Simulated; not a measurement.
**What spin–orbit coupling does to the bands of HfPt**

```
CELL_PARAMETERS angstrom
3.23000 0.00000 0.00000
0.00000 3.23000 0.00000
0.00000 0.00000 3.23000
ATOMIC_POSITIONS crystal
Hf 0.00000 0.00000 0.00000
Pt 0.50000 0.50000 0.50000
```

Atoms are numbered in the order listed.

The geometry is COD entry 1522741, unchecked; take it as a test cell.

Methods: DFT, PBE, all-electron LAPW, scalar-relativistic; DFT, PBE, all-electron LAPW, Dirac equation with spin-orbit coupling.

Settings: a Γ-centred 11×11×11 k mesh, Fermi–Dirac smearing of 0.03 eV, basis error target 1 meV/atom, no spin polarisation.

Levels between -8 and 5 eV, each run counted from its own valence-band top where it has a gap, else its Fermi level. Scalar levels are listed once for both spins; with the coupling every spinor state is counted. Levels near the edges of the range can cross them.

(1) At Γ (0.000, 0.000, 0.000) the scalar-relativistic levels are -6.35 (×2), -3.55 (×3), 1.19 (×2). What are they with spin–orbit coupling?

(2) At M (0.500, 0.500, 0.000) the scalar-relativistic levels are -6.80, -6.61, -4.86 (×2), -1.99, -1.38, 0.16 (×2), 1.95, 4.89 (×2). What are they with spin–orbit coupling?

(3) At X (0.000, 0.500, 0.000) the scalar-relativistic levels are -6.02, -5.11, -5.04, -3.74 (×2), -2.96, -1.36, -1.22, 0.81 (×2), 3.71. What are they with spin–orbit coupling?

Answers

(1) -6.46 (×4), -3.81 (×4), -3.06 (×2), 1.24 (×4), 4.91 (×4).

(2) -6.87 (×2), -6.70 (×2), -5.10 (×2), -4.73 (×2), -2.00 (×2), -1.34 (×2), 0.00 (×2), 0.06 (×2), 2.01 (×2), 4.86 (×2), 4.91 (×2).

(3) -6.06 (×2), -5.28 (×2), -5.14 (×2), -4.23 (×2), -3.52 (×2), -2.75 (×2), -1.35 (×2), -1.10 (×2), 0.54 (×2), 1.04 (×2), 3.75 (×2).

Cost: of two timed runs behind this (inputs of 2 atoms), the shorter needed 25 s of wall time and the longer 3.4 min, on one thread of Intel Xeon 6975P-C (Granite Rapids). Launch command: `dft run input.yaml --threads 1 --pin off --max-ram 2048MiB --backend cpu --events-out ev --progress --plain --runs-dir out`. The hosts were shared, so the times are rough. The program was a development build.
